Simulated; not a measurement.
Relaxed sheet of TiCl₃:

```yaml
crystal:
  lattice:
    - [5.92691, 0.00000, 0.00000]
    - [-2.96346, 5.19249, 0.00000]
    - [0.00000, 0.00000, 31.77084]
  periodic: [true, true, false]
  atoms:
    - { symbol: Cl, position: [0.34454, 0.34432, 0.45413] }
    - { symbol: Cl, position: [0.00022, 0.65568, 0.45413] }
    - { symbol: Cl, position: [0.66043, 0.00000, 0.45847] }
    - { symbol: Ti, position: [0.32544, 0.64622, 0.50000] }
    - { symbol: Ti, position: [0.67922, 0.35378, 0.50000] }
    - { symbol: Cl, position: [0.34423, 0.00000, 0.54153] }
    - { symbol: Cl, position: [0.00443, 0.34432, 0.54587] }
    - { symbol: Cl, position: [0.66012, 0.65568, 0.54587] }
```

Level of theory: DFT PBE+D3(BJ), scalar-relativistic, plane waves, PAW. Plane waves to 420 eV, a k mesh through Γ of 8×8×1 on the computed 8-atom cell and Gaussian smearing (0.10 eV); collinear spin from starting moments 0 0 0 0.81 0.81 0 0 0 μB. No periodic images along c.

Atoms relax at each strain; stress is positive in compression. Unstrained: gap none (metal or semimetal), thickness 2.915 Å.

Under strain along y (x held):

```json
{"strain (%)": "-2", "ΔE (meV/cell)": "?", "σxx (N/m)": "?", "σyy (N/m)": "?", "gap": "?", "thickness (Å)": "?"}
{"strain (%)": "+2", "ΔE (meV/cell)": "13.6", "σxx (N/m)": "-0.14", "σyy (N/m)": "-0.70", "gap": "none (metal or semimetal)", "thickness (Å)": "2.904"}
{"strain (%)": "+5", "ΔE (meV/cell)": "80.3", "σxx (N/m)": "-0.30", "σyy (N/m)": "-1.54", "gap": "none (metal or semimetal)", "thickness (Å)": "2.888"}
```

Question: Fill in the missing row.

Answer: ΔE (meV/cell): 15.6, σxx (N/m): 0.17, σyy (N/m): 0.82, gap: not resolved, thickness (Å): 2.929.

Gaps are read on the k points sampled, so a band crossing between them can be missed.

Cost: 4 runs of about 59 core-minutes in all, on AMD EPYC 7R43 (Zen 3) (shared hosts).